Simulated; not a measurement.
## CuTe: single point with PBEsol

The system is CuTe.

```
Te Cu
1.0
     3.15500    0.00000    0.00000
     0.00000    4.09200    0.00000
     0.00000    0.00000    6.95600
Te Cu
2 2
Direct
  0.50000 0.50000 0.77870
  0.00000 0.00000 0.22130
  0.50000 0.00000 0.54730
  0.00000 0.50000 0.45270
```

| Quantity | Value |
| --- | --- |
| Program | unnamed code |
| Task | single point |
| Functional | PBEsol |
| Potentials or basis | JTH PAW |
| Cutoff | 1350 eV (not typed: the program's choice for these potentials) |
| k mesh | 8 × 7 × 4 |
| Occupations | fermi-dirac, width 0.05 eV |
| Spin | no spin polarisation |

- Pressure: -2.3 GPa
- Largest force: 0.177 eV/Å
- Band gap on the k mesh: none (metal or under the smearing width)

Forces in eV/Å, atoms in the order of the input:
```
Te   0.000  0.000 -0.177
Te   0.000  0.000  0.177
Cu   0.000  0.000 -0.151
Cu   0.000  0.000  0.151
```

Stress tensor (GPa, compression positive):
```
-2.92  0.00  0.00
 0.00 -2.58  0.00
 0.00  0.00 -1.34
```

Levels at points of the mesh, in eV from the Fermi level:
```csv
k point,band 23,band 24,band 25,band 26,band 27,band 28
"(0.00, 0.00, 0.00)",-0.92,0.31,1.53,1.87,2.51,3.25
"(0.00, 0.00, -0.50)",-1.73,-0.39,2.21,2.55,2.78,3.08
"(-0.50, 0.00, 0.00)",-1.26,-1.26,0.52,0.52,3.26,3.26
"(-0.50, 0.00, -0.50)",-0.56,-0.56,0.54,0.54,1.54,1.54
```

Run time: 10 s on 2 threads of AMD EPYC 9R45 96-Core Processor (Zen 5), with other jobs on the host, peak memory 1 GiB.

Caveat: this functional lacks dispersion, which binds the layers, so the pressure and a relaxed spacing across them are unreliable. Spin-orbit coupling is left out, which matters for the levels of Te.
